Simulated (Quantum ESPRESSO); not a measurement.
**NaTiS2 in Quantum ESPRESSO: convergence with density cutoff**

Input of the first run (density cutoff 180 Ry); the others differ in this setting and in those tied to it:

Contents of pw.in:

```
&CONTROL
  calculation = 'scf'
  prefix = 'pwscf'
  outdir = './tmp'
  pseudo_dir = './pseudo'
  tprnfor = .true.
  tstress = .true.
  disk_io = 'nowf'
/
&SYSTEM
  ibrav = 0
  nat = 4
  ntyp = 3
  ecutwfc = 45
  ecutrho = 180
  nbnd = 24
  occupations = 'smearing'
  smearing = 'mv'
  degauss = 0.00734986
/
&ELECTRONS
  conv_thr = 8d-10
  electron_maxstep = 120
  mixing_beta = 0.5
/
ATOMIC_SPECIES
Ti    47.8670 ti_pbesol_v1.4.uspp.F.UPF
S     32.0600 s_pbesol_v1.4.uspp.F.UPF
Na    22.9898 na_pbesol_v1.5.uspp.F.UPF
CELL_PARAMETERS angstrom
   1.7345000000    1.0014140419    6.8600000000
  -1.7345000000    1.0014140419    6.8600000000
   0.0000000000   -2.0028280838    6.8600000000
ATOMIC_POSITIONS crystal
Ti     0.0000000000    0.0000000000    0.0000000000
S      0.7260000000    0.7260000000    0.7260000000
S      0.2740000000    0.2740000000    0.2740000000
Na     0.5000000000    0.5000000000    0.5000000000
K_POINTS automatic
9 9 9 0 0 0
```

Potentials or basis: GBRV 1.5 PBEsol.

Command:

```sh
$ OMP_NUM_THREADS=1 pw.x -in pw.in > pw.out
```

Hardware: 1 thread of Intel(R) Xeon(R) Platinum 8488C (Sapphire Rapids), on a shared host.

| density cutoff | energy less the tightest run, at zero smearing (meV/atom) | SCF cycles | CPU time (s) | peak memory (GiB) |
| --- | --- | --- | --- | --- |
| 180 Ry | -0.02 | 12 | 210 | 0.21 |
| 225 Ry | 0.08 | 12 | 200 | 0.23 |
| 270 Ry | 0.08 | 12 | 210 | 0.25 |
| 315 Ry | 0.03 | 12 | 210 | 0.29 |
| 360 Ry | 0.02 | 12 | 220 | 0.33 |
| 450 Ry | 0.01 | 12 | 220 | 0.42 |
| 540 Ry | -0.01 | 12 | 240 | 0.51 |
| 720 Ry | 0.00 | 12 | 250 | 0.72 |

Against the tightest run, the energy stays within 1 meV/atom from 180 Ry on. The tightest run that finished is the yardstick and may itself not be fully converged.

The version of Quantum ESPRESSO was 7.5.
